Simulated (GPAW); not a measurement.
Write an ASE script for GPAW 26.7.0 that does the following.

| Quantity | Value |
| --- | --- |
| Task | relaxation of cell and atoms |
| Functional | MS2 |
| Potentials or basis | GPAW PAW data sets (gpaw-data 1.2.1) |
| Cutoff | 600 eV |
| Basis | pw |
| k mesh | 6 × 6 × 3 |
| Occupations | fermi-dirac, width 0.05 eV |
| Spin | no spin polarisation |
| Maxiter | 150 |
| Optimizer | LBFGS |
| Fmax | 0.02 eV/Å |
| Max steps | 100 |
| Convergence | density=1e-06 energy=1e-06 eigenstates=1e-10 |

The system is GaAs.

```
As Ga
1.0
     3.99359    0.00000    0.00000
    -1.99680    3.45855    0.00000
     0.00000    0.00000    6.58611
As Ga
2 2
Cartesian
  1.9968 1.1529 5.7564
  0.0000 2.3057 2.4633
  1.9968 1.1529 3.2929
  0.0000 2.3057 6.5860
```

Measurements of this composition are mostly on another form, of space group No. 216.

The input as run:

run.py

```python
from ase import Atoms
from ase.filters import FrechetCellFilter
from ase.io import write
from ase.optimize import LBFGS
from gpaw import GPAW, PW

atoms = Atoms(['As', 'As', 'Ga', 'Ga'],
              cell=[[3.9935904432, 0.0, 0.0],
                    [-1.9967952216, 3.4585507761, 0.0],
                    [0.0, 0.0, 6.58610919]],
              scaled_positions=[[0.6666666667, 0.3333333333, 0.8740159],
                                [0.3333333333, 0.6666666667, 0.3740159],
                                [0.6666666667, 0.3333333333, 0.4999841],
                                [0.3333333333, 0.6666666667, 0.9999841]],
              pbc=True)

calc = GPAW(mode=PW(600),
            xc='MGGA_X_MS2+GGA_C_REGTPSS',
            kpts={'size': (6, 6, 3), 'gamma': True},
            occupations={'name': 'fermi-dirac', 'width': 0.05},
            nbands=18,
            convergence={'density': 1e-06, 'energy': 1e-06, 'eigenstates': 1e-10},
            maxiter=150,
            txt='gpaw.txt')
atoms.calc = calc
opt = LBFGS(FrechetCellFilter(atoms), trajectory='relax.traj', logfile='-')
done = opt.run(fmax=0.02, steps=100)
calc.write('gs.gpw')
write('result.traj', atoms)
print('Converged:', done)
print('Cell:', atoms.cell.cellpar().round(4))
print('Volume:', round(atoms.get_volume(), 4))
print(atoms.get_scaled_positions().round(5))
```

Potentials or basis: GPAW PAW data sets (gpaw-data 1.2.1), pw.

Run with:

```sh
$ OMP_NUM_THREADS=1 python run.py
```

Results of the run:

```json
{"Relaxed volume": "22.98 Å³/atom", "Relaxed cell": "a = 4.009 Å, b = 4.009 Å, c = 6.605 Å, α = 90.00°, β = 90.00°, γ = 120.00°", "Space group after relaxing (to 0.05 Å)": "P6_3mc (No. 186)", "Energy gained by relaxing": "0.6 meV/atom", "Ionic steps": "4", "Pressure after relaxing": "0.0 GPa", "Largest force after relaxing": "0.018 eV/Å", "Band gap on the k mesh": "0.85 eV, direct"}
```

Caveat: the real-space grid changes only in steps as the cell moves; the PAW data sets were made with another functional, which shifts forces and pressure a little; an odd mesh through Γ misses points on the zone boundary, where band edges often lie.

Run time: 6.6 min on 1 thread of Intel(R) Xeon(R) Platinum 8259CL CPU @ 2.50GHz (Skylake/Cascade Lake), with other jobs on the host, peak memory 0.54 GiB.
